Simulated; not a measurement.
**CrN: the effect of fixed moment**

Crystal: CrN.

```
CELL_PARAMETERS angstrom
2.67179 0.00000 0.00000
-1.33589 2.31383 0.00000
0.00000 0.00000 2.57894
ATOMIC_POSITIONS crystal
Cr 0.66667 0.33333 0.50000
N 0.33333 0.66667 0.00000
```

The cell comes from a database or a generator and needn't be the stable form of this composition.

Alike in all runs:

- Program: an electronic-structure code
- Task: single point
- Functional: PBEsol
- Potentials or basis: built-in PAW
- Cutoff: 420 eV (not typed: the program's choice for these potentials)
- k mesh: 10 × 10 × 9
- Occupations: fermi-dirac, width 0.05 eV

```csv
fixed moment,spin,starting moments,energy over the lowest run (meV/atom),pressure (GPa)
0,"collinear spin, program default start",-,0.0,-8.0
0.8,"collinear spin, ferromagnetic start","[0.8, 0.0] μB",48.1,-3.5
1.5,"collinear spin, ferromagnetic start","[1.5, 0.0] μB",274.1,9.8
2.2,"collinear spin, ferromagnetic start","[2.2, 0.0] μB",554.2,27.4
3,"collinear spin, ferromagnetic start","[3.0, 0.0] μB",928.9,52.3
3.8,"collinear spin, ferromagnetic start","[3.8, 0.0] μB",?,?
4.5,"collinear spin, ferromagnetic start","[4.5, 0.0] μB",2771.1,108.5
6,"collinear spin, ferromagnetic start","[6.0, 0.0] μB",5257.7,172.8
```

**Question.** What does the run with fixed moment 3.8 give?

**Answer.** Energy over the lowest run 1828.8 meV/atom; pressure 80.4 GPa.

Worked out: A parabola through the other rows of the energy over the lowest run, of slope 1140 meV/atom per unit of fixed moment there, gives 1877.2 meV/atom, against the run's 1828.8. A parabola through the other rows of the pressure, of slope 36.5 GPa per unit of fixed moment there, gives 77.9 GPa, against the run's 80.4.

Caveats: the total moment is fixed, so each spin has its own Fermi level; the PAW data sets come from PBE, with cores solved anew for the run's functional, which leaves a small shift of forces and pressure; the thresholds are loose for stress; a cell with one magnetic atom can't hold antiferromagnetic order, which such compounds often take (some runs); the pressure on the cell as given is tens of GPa (some runs).

Time and hardware: 8 timed runs behind this (PBEsol single point; inputs of 2 atoms) took 1.4 to 2.2 s of wall time each (median 1.8 s), on 2 threads of Intel Xeon Platinum 8375C (Ice Lake). Launch command: `dft run input.yaml --threads 2 --pin off --max-ram 5632MiB --backend cpu --events-out ev --progress --plain --runs-dir out`. The hosts were shared with other jobs. The program was a development build.
